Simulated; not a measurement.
## How the vibrations of BN change with volume

These are results of DFT PBEsol, scalar-relativistic, plane waves, PAW, not measurements. Plane waves to 420 eV; Γ-centred k mesh 12×12×12; fixed occupations. No spin polarisation. Phonons by linear response, acoustic sum rule imposed.

The cell, relaxed at this level:
```cif
data_structure
_symmetry_space_group_name_H-M 'F-43m'
_symmetry_Int_Tables_number 216
_cell_length_a 3.6057
_cell_length_b 3.6057
_cell_length_c 3.6057
_cell_angle_alpha 90.000
_cell_angle_beta 90.000
_cell_angle_gamma 90.000
_cell_volume 46.88
loop_
_atom_site_label
_atom_site_type_symbol
_atom_site_symmetry_multiplicity
_atom_site_Wyckoff_symbol
_atom_site_fract_x
_atom_site_fract_y
_atom_site_fract_z
_atom_site_occupancy
B1 B 4 a 0.00000 0.00000 0.00000 1
N1 N 4 c 0.25000 0.25000 0.25000 1
```

Cells at 0.98 and 1.02 times the equilibrium volume were relaxed in shape and atoms as far as symmetry leaves them free; γ = −d ln ν / d ln V, modes matched by rank.

**Question.** Give the optical frequencies at Γ without the LO field (cm⁻¹) at the three volumes and the mode Grüneisen parameters.

**Answer.**
| 0.98 V | V | 1.02 V | γ | degeneracy |
| --- | --- | --- | --- | --- |
| 1073 | 1047 | 1021 | 1.24 | 3 |

**Question.** What pressures hold the two strained cells, and what bulk modulus follows?

**Answer.** 8.08 GPa at 0.98 V and -7.37 GPa at 1.02 V, so B = −dP/d ln V ≈ 386 GPa.

**Question.** How does the gap respond?

**Answer.** It is 4.32, 4.30 and 4.28 eV at 0.98, 1 and 1.02 V: dE_g/d ln V = -1.0 eV.

**Question.** And the dielectric constants (a third of the trace)?

**Answer.** ε∞: 4.61, 4.63, 4.65; ε0: 6.8, 6.9, 7.0, in order of rising volume.

Wall time of the runs, where recorded: PBEsol single point (2 runs, 2 atoms), 0.62 to 0.89 s each; PBEsol cell relaxation (2 atoms), 3.6 s; PBEsol phonon run (3 runs), 7.6 s to 1.7 min each. They ran on one thread of Arm Neoverse V1 or Intel Xeon 6975P-C (Granite Rapids). Launch command of the longest: `dft run input.yaml --threads 1 --pin off --max-ram 4096MiB --backend cpu --events-out ev --progress --plain --runs-dir out`. Each time covers all that its run computed. The hosts were shared, so the times are rough. The program was a development build.
